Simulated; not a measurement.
# PbS (Galena) (Fm-3m): further runs

The runs below take PbS (Galena) through density of states, ladder of functionals, projected density of states, optical spectrum, with r2SCAN+D4, r2SCAN+D3(BJ), LDA, BLYP+D4, PBEsol.

Everything below comes from runs of the program. Logs are shortened: lines on timing, memory, paths and dates and some standing lists are left out, and cuts for length are marked.

**1. Starting point**

Symmetry: Fm-3m, No. 225, cubic system. The conventional cell has a = 5.931 Å, b = 5.931 Å, c = 5.931 Å, α = 90.00°, β = 90.00°, γ = 90.00°. Pb (site symmetry m-3m) is surrounded by 6 S at 2.97 Å. Around S (site symmetry m-3m) lie 6 Pb at 2.97 Å.

**2. Density of states, r2SCAN+D4**

input.yaml reads:

```yaml
crystal:
  lattice:
    - [0.0, 2.96575, 2.96575]
    - [2.96575, 0.0, 2.96575]
    - [2.96575, 2.96575, 0.0]
  atoms:
    - { symbol: Pb, position: [0.0, 0.0, 0.0] }
    - { symbol: S, position: [0.5, 0.5, 0.5] }
hamiltonian:
  xc: r2scan
  pseudopotentials: { kind: paw, source: dft }
  dispersion: d4
kpoints:
  mp_grid: { grid: [8, 8, 8] }
scf:
  occupations: { method: gaussian, width: 0.01 }
  n_extra_bands: 6
output:
  forces: true
  stress: true
  eigenvalues: true
  dos: { projected: false, de: 0.05, nscf_kmesh: { grid: [12, 12, 12] } }
basis:
  ecutrho_ratio: 8
```

Potentials or basis: built-in PAW earlier set.

Started as:

```
dft run input.yaml --threads 1 --pin off --max-ram 2560MiB --backend cpu --events-out ev --progress --plain --runs-dir out
```

Standard output:

```text
Warning: RAYON_NUM_THREADS=1 ignored (pool sized by the plan → 1); use --threads N
scf.n_extra_bands = 6 over 14 filled bands (N_el = 28.0): the run solves 20 bands
Engine: dft, aarch64-unknown-linux-gnu
Pseudopotentials: kind: paw
Pseudopotential: Pb, paw, valence charge 22, recommended cutoff 580 eV (normal), Pb.paw
Pseudopotential: S, paw, valence charge 6, recommended cutoff 510 eV (normal), S.paw
Functional definition: r2SCAN
  parameter k0 = 0.174
  parameter k1 = 0.065
  parameter a1 = 4.9479
  exchange = r2scan_x(k0 = k0, k1 = k1, a1 = a1)
  correlation = r2scan_c
Crystal: 2 atoms, lattice volume = 52.172 Å³
Basis set: ecut = 580 eV, 1639 PW (Γ), exchange–correlation on 192×192×192 points (64 copies of the dense FFT grid, shifted against one another)
Bands: 20, of which v1, the nominal top of the filled ones, is band 14 counted from 1 (13 counted from 0)
Symmetry: 48 space group operations
Space group: Fm-3m (ITA 225), of the structure as read, at distance tolerance 3.7e-5 Å
k-points: 29 of 512
Non-local potential: Pb, projectors of the file, l = 0: 3, l = 1: 3, l = 2: 3, l = 3: 2
Non-local potential: S, projectors of the file, l = 0: 2, l = 1: 2, l = 2: 2
PAW form: soft (Blöchl's): semilocal exchange-correlation on the pseudo side does not see the compensation charge
PAW frozen core: Pb, regenerated for the run's functional (the file was generated under x = pbe(κ = 0.804, μ = 0.2195149727645171), c = pbe(β = 0.06672455060314922))
PAW frozen core: S, regenerated for the run's functional (the file was generated under x = pbe(κ = 0.804, μ = 0.2195149727645171), c = pbe(β = 0.06672455060314922))
PAW one-centre angular grid: Pb, 590 points (default); XC on 219 of its mesh's 545 points in the sphere
PAW one-centre angular grid: S, 302 points (default); XC on 160 Gauss nodes
Initial density: superposition of atomic densities (chi_scale 0.1, normalization cell, long waves kept (reshape's long-wave potential 0.00 eV rms))
Initial wavefunctions: pseudopotential atomic-orbital guess
Functional: x = r2scan, c = r2scan; τ floored in thin density (d = 2e-4 eV/Å³)
SCF iter   1: F=—  HF=-16212.821050 eV  |F-HF|=—  |Δ(HF+E_count)|=         —  Δρ=3.16e-2  dr2=9.71e-1  dr2_τ=2.22e-2  ethr=3.10e-3  ⟨swp⟩=6.4  Hψ=3203  notcnv=0
preconditioner: auto → none  [insulator: Δε(μ)=0.889 eV  Ē_g=18.047 eV  σ=0.010 eV  W_gap=1.00  n_scr=14 (ndim 8)  ℏωp=23.0 eV  f_vac=0.000  D(μ)=0.00/eV (n_scr^D=0)  ε∞_Penn≈2.6]
SCF iter   2: F=—  HF=-16212.653515 eV  |F-HF|=—  |Δ(HF+E_count)|=   1.68e-1  Δρ=1.48e-2  dr2=1.09e-1  dr2_τ=1.85e-2  ethr=3.10e-3  ⟨swp⟩=3.0  Hψ=1187  notcnv=0  defer=50
SCF iter   3: F=—  HF=-16212.645740 eV  |F-HF|=—  |Δ(HF+E_count)|=   7.77e-3  Δρ=6.62e-3  dr2=1.83e-2  dr2_τ=2.42e-3  ethr=3.89e-4  ⟨swp⟩=2.9  Hψ=946  notcnv=0  defer=50
SCF iter   4: F=—  HF=-16212.650755 eV  |F-HF|=—  |Δ(HF+E_count)|=   5.02e-3  Δρ=1.78e-3  dr2=1.32e-3  dr2_τ=3.05e-4  ethr=6.53e-5  ⟨swp⟩=2.1  Hψ=957  notcnv=0  defer=50
SCF iter   5: F=—  HF=-16212.650727 eV  |F-HF|=—  |Δ(HF+E_count)|=   2.83e-5  Δρ=2.31e-4  dr2=3.64e-5  dr2_τ=1.94e-6  ethr=4.71e-6  ⟨swp⟩=2.0  Hψ=944  notcnv=0  defer=50
SCF iter   6: F=—  HF=-16212.650727 eV  |F-HF|=—  |Δ(HF+E_count)|=   3.95e-7  Δρ=4.81e-5  dr2=2.14e-6  dr2_τ=9.03e-8  ethr=1.30e-7  ⟨swp⟩=2.6  Hψ=874  notcnv=0  defer=50
SCF iter   7: F=-16212.650727 eV  HF=-16212.650727 eV  |F-HF|=1.02e-8  |Δ(HF+E_count)|=   3.08e-7  Δρ=8.01e-6  dr2=4.89e-8  dr2_τ=2.13e-9  ethr=3.57e-10  ⟨swp⟩=10.4  Hψ=3314  notcnv=0
SCF 1 converged in 7 iterations: F = -16212.650727 eV  dr2 = 4.89e-8
NSCF: frozen V_eff on 72 k-points
SCF converged after 7 iterations
Free energy (F): -16212.650727 eV
Harris-Foulkes:  -16212.650727 eV  (|F-HF|=1.02e-8)
Internal energy: -16212.650727 eV  (E = F + TS)
E sigma→0 (E₀):  -16212.650727 eV
Fermi energy:    9.958526 eV
--- Per-component energies (eV) ---
  E_band       = -749.374393
  E_kinetic    = 909.342620
  E_local      = -5745.588831  (includes V_loc(G=0)·N_el)
  E_nonlocal   = 1448.482978
  E_hartree    = 1887.772823
  E_xc         = -302.542041
  E_vxc        = -414.533279  (∫ρ·V_xc dr)
  E_paw        = -11166.529032  (= ΣΔE_a)
  E_vpaw       = -752.499591  (= ΣTr[D̂ρ^β])
  E_aug_tail   = -0.000030  (compensation charges beyond the density's cutoff)
  E_vtau       = 29.875153  (kinetic-family band-sum trace: ∫τ·v_τ [+ j·A + Jᵃ·Aᵃ] dr)
  E_ewald      = -3243.128090
  E_disp       = -0.263191  (pairwise vdW)
  E_core_change = -0.197934  (= ΣΔE_core)
  E_smearing   = -0.000000  (= −TS)
  E_closure    = 0.000000  (closes the sum)
  Σ components = -16212.650727   (vs F -16212.650727, Δ=0.00e0)
--- Forces (eV/Å), atoms counted from 1 ---
  atom   1  Pb    -0.00000000    -0.00000000     0.00000000
  atom   2  S      0.00000000    -0.00000000     0.00000000
  max |Σ_I F_I| component: 8.22e-30 eV/Å
--- Stress (GPa, compression-positive) ---
        0.626390       0.000000       0.000000
       -0.000000       0.626390      -0.000000
       -0.000000       0.000000       0.626390
  P = ⅓ Tr σ = 0.6264 GPa (6.264 kbar)
--- Band table (eV; the first three rows and the last of 29) ---
  k-point 0: bands = ["-132.7737", "-73.8644", "-73.8644", "-73.8644", "-7.8739", "-7.8739", "-7.8739", "-7.8527", "-7.8527", "-4.5780", "3.5455", "7.3012", "7.3012", "7.3012", "15.2063", "15.2063", "15.2063", "16.7376", "16.7376", "16.7376"]
  k-point 1: bands = ["-132.7737", "-73.8644", "-73.8644", "-73.8644", "-7.8732", "-7.8706", "-7.8706", "-7.8542", "-7.8542", "-4.4422", "3.0372", "7.3454", "7.3454", "7.6973", "13.9427", "14.3829", "14.3829", "16.6888", "17.1183", "17.1183"]
  k-point 2: bands = ["-132.7737", "-73.8645", "-73.8644", "-73.8644", "-7.8752", "-7.8752", "-7.8719", "-7.8453", "-7.8453", "-4.0664", "1.9841", "7.4693", "7.4693", "8.4469", "12.2619", "13.1211", "13.1211", "16.8818", "17.9874", "17.9874"]
  k-point 28: bands = ["-132.7737", "-73.8645", "-73.8645", "-73.8645", "-7.9754", "-7.8575", "-7.8575", "-7.8530", "-7.8135", "-2.8322", "1.4892", "5.0317", "5.0317", "8.5232", "12.1098", "14.6434", "14.6434", "18.2479", "18.2479", "22.1852"]
```

Run time: 16 s. Hardware: 1 thread of Arm Neoverse V1, shared host; peak memory 0.81 GiB.

Results:

```
Free energy            : -16212.6507 eV
Pressure               : 0.6 GPa
Band gap on the k mesh : 0.62 eV, direct
```

States per cell in windows of 0.5 eV (zero at the valence-band top; states under -8 eV left out):
| from (eV) | total |
| --- | --- |
| -8.0 | 0.49 |
| -7.5 | 0.14 |
| -7.0 | 0.06 |
| -6.5 | 0.01 |
| -6.0 | 0.00 |
| -5.5 | 0.06 |
| -5.0 | 0.27 |
| -4.5 | 0.41 |
| -4.0 | 0.68 |
| -3.5 | 0.91 |
| -3.0 | 0.96 |
| -2.5 | 1.04 |
| -2.0 | 0.47 |
| -1.5 | 0.73 |
| -1.0 | 0.43 |
| -0.5 | 0.05 |
| 0.0 | 0.00 |
| 0.5 | 0.01 |
| 1.0 | 0.12 |
| 1.5 | 0.39 |
| 2.0 | 0.57 |
| 2.5 | 0.70 |
| 3.0 | 0.66 |
| 3.5 | 0.71 |
| 4.0 | 1.03 |
| 4.5 | 1.18 |
| 5.0 | 0.48 |
| 5.5 | 0.24 |
| 6.0 | 0.30 |
| 6.5 | 0.36 |
| 7.0 | 0.40 |
| 7.5 | 0.44 |

Caveat: spin-orbit coupling is left out, which as a rule narrows the gap of such compounds by several tenths of an eV; the PAW data sets come from PBE, with cores solved anew for the run's functional, which leaves a small shift of forces and pressure. A k mesh can miss the band edges.

**3. Ladder of functionals, r2SCAN+D3(BJ)**

input.yaml reads:

```yaml
crystal:
  lattice:
    - [0.0, 2.96575, 2.96575]
    - [2.96575, 0.0, 2.96575]
    - [2.96575, 2.96575, 0.0]
  atoms:
    - { symbol: Pb, position: [0.0, 0.0, 0.0] }
    - { symbol: S, position: [0.5, 0.5, 0.5] }
hamiltonian:
  xc: r2scan
  pseudopotentials: { kind: nc, source: spms }
  dispersion: d3bj
kpoints:
  mp_grid: { grid: [8, 8, 8] }
scf:
  occupations: { method: fixed }
output:
  forces: true
  stress: true
  eigenvalues: true
  xc_energy_on_converged_density: [lda, pbe, pbesol, rpbe, revpbe, blyp]
  write_density: true
  write_potential: true
  elf: true
  volumetric_format: npy
```

Potentials or basis: SPMS NC.

Started as:

```
dft run input.yaml --threads 1 --pin off --max-ram 2560MiB --backend cpu --events-out ev --progress --plain --runs-dir out
```

Standard output:

```text
Warning: hamiltonian.xc reads the kinetic-energy density τ on the library's norm-conserving files, and those of Pb, S were made for PBE. This build holds files of Pb, S that were made for r²SCAN, which a deck under this functional can read where it names no table (hamiltonian.pseudopotentials.accuracy or source), types no xc_functional and has no exact exchange, max_exx_coeff or level of output.embedding that keeps them out. To compare such runs, type hamiltonian.pseudopotentials: {kind: paw, frozen_core: stored} on both or, where PAW refuses one, {kind: nc, accuracy: standard}
Warning: the engine holds no damping parameters fitted to this dispersion correction and functional, so the run takes those fitted to r2scan beside the three-body term, which d3bj leaves out (hamiltonian.dispersion, under Limitations)
Warning: RAYON_NUM_THREADS=1 ignored (pool sized by the plan → 1); use --threads N
Engine: dft, aarch64-unknown-linux-gnu
Pseudopotentials: kind: nc
Pseudopotential: Pb, nc, valence charge 14, recommended cutoff 380.959407443832 eV (normal), Pb.nc.paw
Pseudopotential: S, nc, valence charge 6, recommended cutoff 544.22772491976 eV (normal), S.nc.paw
Functional definition: r2SCAN
  parameter k0 = 0.174
  parameter k1 = 0.065
  parameter a1 = 4.9479
  exchange = r2scan_x(k0 = k0, k1 = k1, a1 = a1)
  correlation = r2scan_c
Crystal: 2 atoms, lattice volume = 52.172 Å³
Basis set: ecut = 544.22772491976 eV, 1459 PW (Γ), exchange–correlation on 128×128×128 points (64 copies of the dense FFT grid, shifted against one another)
Bands: 14, of which v1, the nominal top of the filled ones, is band 10 counted from 1 (9 counted from 0)
Symmetry: 48 space group operations
Space group: Fm-3m (ITA 225), of the structure as read, at distance tolerance 3.7e-5 Å
k-points: 29 of 512
Non-local potential: Pb, projectors of the file, l = 0: 2, l = 1: 2, l = 2: 2
Non-local potential: S, projectors of the file, l = 0: 2, l = 1: 2, l = 2: 2
Initial density: superposition of atomic densities (chi_scale 0.1, normalization cell, long waves kept (reshape's long-wave potential 0.00 eV rms))
Initial wavefunctions: pseudopotential atomic-orbital guess
Functional: x = r2scan, c = r2scan; τ floored in thin density (d = 2e-4 eV/Å³)
Listed functional: x = slater, c = lda
Listed functional: x = pbe(κ = 0.804, μ = 0.2195149727645171), c = pbe(β = 0.06672455060314922)
Listed functional: x = pbesol(κ = 0.804, μ = 0.12345679012345678), c = pbesol(β = 0.046)
Listed functional: x = rpbe, c = pbe(β = 0.06672455060314922)
Listed functional: x = revpbe(κ = 1.245, μ = 0.2195149727645171), c = pbe(β = 0.06672455060314922)
Listed functional: x = b88, c = lyp
SCF iter   1: F=—  HF=-2038.107701 eV  |F-HF|=—  |Δ(HF+E_count)|=         —  Δρ=3.27e-2  dr2=1.13e0  dr2_τ=3.42e-2  ethr=3.10e-3  ⟨swp⟩=5.2  Hψ=2043  notcnv=0  defer=49
preconditioner: auto → none  [insulator: Δε(μ)=1.234 eV  Ē_g=15.887 eV  n_scr=14 (ndim 8)  ℏωp=23.0 eV  f_vac=0.000  ε∞_Penn≈3.1]
SCF iter   2: F=—  HF=-2037.893348 eV  |F-HF|=—  |Δ(HF+E_count)|=   2.14e-1  Δρ=1.44e-2  dr2=1.19e-1  dr2_τ=1.94e-2  ethr=3.10e-3  ⟨swp⟩=3.0  Hψ=925  notcnv=0  defer=47
SCF iter   3: F=—  HF=-2037.882259 eV  |F-HF|=—  |Δ(HF+E_count)|=   1.11e-2  Δρ=5.72e-3  dr2=1.61e-2  dr2_τ=1.19e-3  ethr=5.96e-4  ⟨swp⟩=2.6  Hψ=695  notcnv=0  defer=47
SCF iter   4: F=—  HF=-2037.887863 eV  |F-HF|=—  |Δ(HF+E_count)|=   5.60e-3  Δρ=1.22e-3  dr2=5.52e-4  dr2_τ=5.66e-5  ethr=8.07e-5  ⟨swp⟩=3.0  Hψ=863  notcnv=0  defer=48
SCF iter   5: F=—  HF=-2037.888138 eV  |F-HF|=—  |Δ(HF+E_count)|=   2.76e-4  Δρ=1.67e-4  dr2=9.85e-6  dr2_τ=4.43e-6  ethr=2.76e-6  ⟨swp⟩=2.7  Hψ=641  notcnv=0  defer=50
SCF iter   6: F=—  HF=-2037.888146 eV  |F-HF|=—  |Δ(HF+E_count)|=   7.78e-6  Δρ=2.49e-5  dr2=2.14e-7  dr2_τ=1.10e-7  ethr=4.92e-8  ⟨swp⟩=2.3  Hψ=719  notcnv=0  defer=45
SCF iter   7: F=-2037.888146 eV  HF=-2037.888146 eV  |F-HF|=9.33e-9  |Δ(HF+E_count)|=   1.24e-9  Δρ=4.52e-6  dr2=1.43e-8  dr2_τ=8.83e-9  ethr=5.00e-10  ⟨swp⟩=16.1  Hψ=4296  notcnv=0
SCF 1 converged in 7 iterations: F = -2037.888146 eV  dr2 = 1.43e-8
SCF converged after 7 iterations
Free energy (F): -2037.888146 eV
Harris-Foulkes:  -2037.888146 eV  (|F-HF|=9.33e-9)
Internal energy: -2037.888146 eV  (E = F + TS)
E sigma→0 (E₀):  -2037.888146 eV
Fermi energy:    8.970406 eV
--- Per-component energies (eV) ---
  E_band       = -42.282066
  E_kinetic    = 796.116845
  E_local      = -950.266800  (includes V_loc(G=0)·N_el)
  E_nonlocal   = -143.384068
  E_hartree    = 312.887571
  E_xc         = -539.556754
  E_vxc        = -399.502013  (∫ρ·V_xc dr)
  E_vtau       = 28.980127  (kinetic-family band-sum trace: ∫τ·v_τ [+ j·A + Jᵃ·Aᵃ] dr)
  E_ewald      = -1513.356403
  E_disp       = -0.328537  (pairwise vdW)
  E_smearing   = -0.000000  (= −TS)
  E_closure    = 0.000000  (closes the sum)
  Σ components = -2037.888146   (vs F -2037.888146, Δ=0.00e0)
--- Forces (eV/Å), atoms counted from 1 ---
  atom   1  Pb    -0.00000000     0.00000000     0.00000000
  atom   2  S      0.00000000     0.00000000     0.00000000
  max |Σ_I F_I| component: 1.28e-29 eV/Å
--- Stress (GPa, compression-positive) ---
       -1.022130      -0.000000       0.000000
       -0.000000      -1.022130       0.000000
       -0.000000      -0.000000      -1.022130
  P = ⅓ Tr σ = -1.0221 GPa (-10.221 kbar)
--- E_xc of listed functionals on the converged density (eV per cell; not total energies) ---
  on the closing iteration's output density plus the core of the run's pseudopotentials (for a meta-GGA, its output tau too, plus the cores' where a run under it adds that), as the run's own E_xc is; on PAW an entry holds the one-centre parts besides; self-consistent for r2scan alone
  E_xc = -508.333482  lda
  E_xc = -513.165793  pbe
  E_xc = -508.998178  pbesol
  E_xc = -514.280109  rpbe
  E_xc = -513.967150  revpbe
  E_xc = -506.733704  blyp
--- Band table (eV; the first three rows and the last of 29) ---
  k-point 0: bands = ["-7.5662", "-7.5662", "-7.5662", "-7.5335", "-7.5335", "-5.0362", "2.6096", "6.9754", "6.9754", "6.9754", "14.6412", "14.6412", "14.6412", "16.5611"]
  k-point 1: bands = ["-7.5655", "-7.5622", "-7.5622", "-7.5358", "-7.5358", "-4.8986", "2.1679", "7.0232", "7.0232", "7.2944", "13.4189", "13.8882", "13.8882", "16.4268"]
  k-point 2: bands = ["-7.5645", "-7.5633", "-7.5633", "-7.5304", "-7.5304", "-4.5157", "1.1969", "7.1571", "7.1571", "7.9347", "11.7474", "12.6688", "12.6688", "16.5981"]
  k-point 28: bands = ["-7.6875", "-7.5487", "-7.5487", "-7.5349", "-7.5007", "-3.2225", "0.6192", "4.7071", "4.7071", "8.0828", "11.6273", "14.2688", "14.2688", "17.8811"]
```

rho_z.tsv:

```text
# z_ang	rho[e/angstrom^3]
# format = dft-planar-average/11
# lattice	0.000000000	2.965750000	2.965750000
# lattice	2.965750000	0.000000000	2.965750000
# lattice	2.965750000	2.965750000	0.000000000
# sites	2
# site	82	0.000000000	0.000000000	0.000000000
# site	16	2.965750000	2.965750000	2.965750000
0.000000	5.574912e-1
0.131069	5.585712e-1
0.262138	5.608893e-1
0.393207	5.590846e-1
0.524275	5.418823e-1
0.655344	4.994955e-1
[... 24 lines left out ...]
3.932066	5.608893e-1
4.063135	5.585712e-1
```

v_z.tsv:

```text
# z_ang	v_es[eV]	v_tot[eV]
# format = dft-planar-average/11
# xc	r2scan
# density_cutoff_ev	2176.91089967904
# datasets	Pb=:simpson_from_first_knot	S=:simpson_from_first_knot
# lattice	0.000000000	2.965750000	2.965750000
# lattice	2.965750000	0.000000000	2.965750000
# lattice	2.965750000	2.965750000	0.000000000
# sites	2
# site	82	0.000000000	0.000000000	0.000000000
# site	16	2.965750000	2.965750000	2.965750000
0.000000	-1.410187e0	-1.354769e1
0.131069	-1.092496e0	-1.318679e1
0.262138	-1.813306e-1	-1.212541e1
0.393207	1.201612e0	-1.049107e1
0.524275	2.869083e0	-8.525884e0
0.655344	4.591723e0	-6.488650e0
[... 24 lines left out ...]
3.932066	-1.813306e-1	-1.212541e1
4.063135	-1.092496e0	-1.318679e1
```

It took 6.1 s on 1 thread of Arm Neoverse V1, shared host; peak memory 0.36 GiB.

What came out:

```
Free energy            : -2037.8881 eV
Pressure               : -1.0 GPa
Band gap on the k mesh : 0.87 eV, direct
```

Caveat: the meta-GGA runs on potentials made for a GGA; the potentials were made for another functional, which shifts forces and pressure; spin-orbit coupling is left out, which as a rule narrows the gap of such compounds by several tenths of an eV; the dispersion damping was fitted for another functional or another form of the correction.

(Continued in part 2 of 2.)
